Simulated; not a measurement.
# SiO₂: strain and displacement

```xyz
6
Lattice="-2.3740 2.3740 3.7440 2.3740 -2.3740 3.7440 2.3740 2.3740 -3.7440" Properties=species:S:1:pos:R:3 pbc="T T T"
Si    0.0000    0.0000    0.0000
Si    0.0000    2.3740    1.8720
O     1.1870    2.9599    2.8080
O     0.5858    1.1870    0.9360
O    -1.1870    1.7882    2.8080
O    -0.5858    3.5611    0.9360
```

Atom numbers follow the list: Si1, Si2, O3, O4, O5, O6.

Conventional cell: a = 4.748 Å, b = 4.748 Å, c = 7.488 Å, α = 90.00°, β = 90.00°, γ = 90.00°. Si (atom 1) is surrounded by 4 O at 1.62 Å. O (atom 3) has 2 Si at 1.62 Å as nearest neighbours.

The cell is COD entry 9006285, as deposited and not checked against the literature; nothing was relaxed.

All numbers below come from DFT, PBE, all-electron LAPW, scalar-relativistic.

The runs use a Γ-centred 7×7×7 k mesh, Fermi–Dirac smearing of 0.03 eV, basis error target 1 meV/atom, no spin polarisation.

The unchanged cell is at 3.51 GPa.

Semilocal functionals give too small gaps.

x, y and z are the Cartesian axes of the cell as listed; fractional coordinates follow a strain, and an engineering shear is twice the off-diagonal strain component.

One change gave: energy change +8 meV/atom; stress change (xx, yy, zz, yz, xz, xy) 0.20, 0.20, 0.19, -3.60, -3.60, -2.13 GPa, compression positive; change of the force on Si1 (-0.101, 0.948, 0.417) eV/Å; gap on the k mesh 6.05 → 6.01 eV. Which change was it?
A. equal xy, yz and zx engineering shear strains of -2 %
B. equal xy, yz and zx engineering shear strains of -1 %
C. equal xy, yz and zx engineering shear strains of +1 %
D. equal xy, yz and zx engineering shear strains of -3 %
E. equal xy, yz and zx engineering shear strains of +3 %
F. equal xy, yz and zx engineering shear strains of +2 %

F. For equal xy, yz and zx engineering shear strains of -2 %: energy change +9 meV/atom; stress change (xx, yy, zz, yz, xz, xy) 0.21, 0.21, 0.20, 3.75, 3.75, 2.27 GPa, compression positive; change of the force on Si1 (0.033, -1.026, -0.493) eV/Å; gap on the k mesh 6.05 → 6.01 eV. For equal xy, yz and zx engineering shear strains of +1 %: energy change +2 meV/atom; stress change (xx, yy, zz, yz, xz, xy) 0.05, 0.05, 0.05, -1.82, -1.82, -1.08 GPa, compression positive; change of the force on Si1 (-0.042, 0.483, 0.217) eV/Å; gap on the k mesh 6.05 → 6.03 eV. For equal xy, yz and zx engineering shear strains of +3 %: energy change +18 meV/atom; stress change (xx, yy, zz, yz, xz, xy) 0.45, 0.45, 0.43, -5.35, -5.35, -3.15 GPa, compression positive; change of the force on Si1 (-0.177, 1.399, 0.601) eV/Å; gap on the k mesh 6.05 → 5.97 eV. For equal xy, yz and zx engineering shear strains of -3 %: energy change +20 meV/atom; stress change (xx, yy, zz, yz, xz, xy) 0.47, 0.47, 0.46, 5.69, 5.69, 3.45 GPa, compression positive; change of the force on Si1 (0.023, -1.574, -0.772) eV/Å; gap on the k mesh 6.05 → 5.97 eV. For equal xy, yz and zx engineering shear strains of -1 %: energy change +2 meV/atom; stress change (xx, yy, zz, yz, xz, xy) 0.05, 0.05, 0.05, 1.86, 1.86, 1.11 GPa, compression positive; change of the force on Si1 (0.025, -0.502, -0.236) eV/Å; gap on the k mesh 6.05 → 6.03 eV.

Time and hardware: 7 timed runs behind this (inputs of 6 atoms) took 1.9 to 2.9 min of wall time each (median 2 min), on 2 threads of Arm Neoverse V1 or Intel Xeon 6975P-C (Granite Rapids). Launch command: `dft run input.yaml --threads 2 --pin off --max-ram 6144MiB --backend cpu --events-out ev --progress --plain --runs-dir out`. The hosts were shared, so the times are rough. The program was a development build.
